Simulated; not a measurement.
These are results of DFT PBE, scalar-relativistic, plane waves, PAW, and for the lanthanide a 4f-in-core norm-conserving potential, not measurements. Settings: cutoff 660 eV, Γ-centred meshes spaced at most about 0.3 Å⁻¹, and about 0.25 Å⁻¹ or finer for metals (2π included), Gaussian smearing. No spin polarisation.

All energies are static (0 K, no zero-point motion).

Two forms of Nd2C3 were relaxed alike.

1.

Space group Pmm2 (No. 25). a = 3.434 Å, b = 3.963 Å, c = 5.816 Å, α = 90.00°, β = 90.00°, γ = 90.00°
```json
{"atom": "Nd", "site": "1c", "symmetry": "mm2", "x": "0.5000", "y": "0.0000", "z": "0.9898"}
{"atom": "Nd", "site": "1d", "symmetry": "mm2", "x": "0.5000", "y": "0.5000", "z": "0.5158"}
{"atom": "C", "site": "1b", "symmetry": "mm2", "x": "0.0000", "y": "0.5000", "z": "0.1219"}
{"atom": "C", "site": "1b", "symmetry": "mm2", "x": "0.0000", "y": "0.5000", "z": "0.8931"}
{"atom": "C", "site": "1a", "symmetry": "mm2", "x": "0.0000", "y": "0.0000", "z": "0.6513"}
```

2.

Space group P321 (No. 150). a = 4.624 Å, b = 4.624 Å, c = 6.291 Å, α = 90.00°, β = 90.00°, γ = 120.00°
```json
{"atom": "Nd", "site": "2d", "symmetry": "3..", "x": "0.3333", "y": "0.6667", "z": "0.2248"}
{"atom": "C", "site": "3e", "symmetry": ".2.", "x": "0.1830", "y": "0.1830", "z": "0.0000"}
```

Problem. Which is lower in energy, and by how much?

Solution. Cell 1 is lower, by 204 meV/atom. Cell 1 has space group Pmm2 (No. 25), 15.8 Å³/atom and no gap on its mesh; cell 2 has space group P321 (No. 150), 23.3 Å³/atom and no gap. Counting C atoms around Nd (those within 1.25 times the shortest such distance or 1.15 times the sum of covalent radii, 1.27 where that leaves under three; a plus sign parts nearer from farther groups; a slash parts the counts of unlike sites), cell 1 has Nd 8/10 and cell 2 has Nd 3+3. Cell 1 holds C–C pairs (shortest 1.33 Å); cell 2 holds C–C units of three or more atoms (shortest 1.47 Å). The denser one is the lower, and pressure would at first widen the difference. Even the lower one lies +0.35 eV/atom against the reference forms of the elements (uncorrected), so neither is stable at this level. In cell 1, around Nd on its first site lie 10 C at 2.61–2.73 Å; Nd on its second site has 8 C at 2.74–2.86 Å; C on its first site is surrounded by 1 C at 1.33 Å and 6 Nd at 2.73–2.86 Å; 2 more sites not described. In cell 2, Nd is surrounded by 3 C at 2.44 Å and 3 C at 3.14 Å; C is surrounded by 2 C at 1.47 Å and 2 Nd at 2.44 Å. Both come from invented guesses. The lowest form computed isn't among them: it has space group I-43d (No. 220), 15.9 Å³/atom, is reached from a Materials Project cell and lies 0.51 eV/atom below the best shown.

Cells relaxed within their symmetry can be saddle points. Some candidate types were left out of the draw beforehand, so a known form may be missing.

The lanthanide is trivalent by construction, without f bands, f moments or other valences.
